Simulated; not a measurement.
Write the native input for the program that does the following.

```yaml
Task: band structure
Functional: PBEsol
Potentials_or_basis: built-in PAW
Cutoff: "420 eV (not typed: the program's choice for these potentials)"
k_mesh: 11 × 11 × 6
Occupations: fermi-dirac, width 0.05 eV
Spin: spin-orbit coupling, no magnetisation
Path: "[[\"G\", \"M\", \"K\", \"G\", \"A\", \"L\", \"H\", \"A\"], [\"L\", \"M\"], [\"K\", \"H\"]]"
Points_for_each_segment_of_the_path: 14
```

Crystal: MoPt.

```
Pt Mo
1.0
     2.82147    0.00000    0.00000
    -1.41074    2.44347    0.00000
     0.00000    0.00000    4.52709
Pt Mo
1 1
Direct
  0.33333 0.66667 0.50000
  0.66667 0.33333 0.00000
```

The cell comes from a database or a generator and needn't be the stable form of this composition.

These files were run (other wordings do the same):

input.yaml

```yaml
crystal:
  lattice:
    - [2.8214747274, 0.0, 0.0]
    - [-1.4107373637, 2.44346879, 0.0]
    - [0.0, 0.0, 4.527088]
  atoms:
    - { symbol: Pt, position: [0.3333333333, 0.6666666667, 0.5] }
    - { symbol: Mo, position: [0.6666666667, 0.3333333333, 0.0] }
hamiltonian:
  xc: pbesol
  pseudopotentials: { kind: paw_fr }
magnetization:
  noncollinear: true
  spin_orbit: true
kpoints:
  mp_grid: { grid: [11, 11, 6] }
  band_path:
    path:
      - [[0.0, 0.0, 0.0], [0.5, 0.0, 0.0], [0.3333333333, 0.3333333333, 0.0], [0.0, 0.0, 0.0], [0.0, 0.0, 0.5], [0.5, 0.0, 0.5], [0.3333333333, 0.3333333333, 0.5], [0.0, 0.0, 0.5]]
      - [[0.5, 0.0, 0.5], [0.5, 0.0, 0.0]]
      - [[0.3333333333, 0.3333333333, 0.0], [0.3333333333, 0.3333333333, 0.5]]
    npoints: 14
scf:
  occupations: { method: fermi_dirac, width: 0.05 }
  n_extra_bands: 6
output:
  forces: true
  stress: true
  eigenvalues: true
  fatbands: false
```

Potentials or basis: built-in PAW.

Command:

```console
$ dft run input.yaml --threads 2 --pin off --max-ram 5632MiB --backend cpu --events-out ev --progress --plain --runs-dir out
```

It gave:

```yaml
Pressure: -11.1 GPa
Band_gap_on_the_k_mesh: none (metal or under the smearing width)
```

Caveat: the PAW data sets come from PBE, with cores solved anew for the run's functional, which leaves a small shift of forces and pressure.

It took 20 s on 2 threads of Arm Neoverse V2 (shared host), peak memory 0.5 GiB.
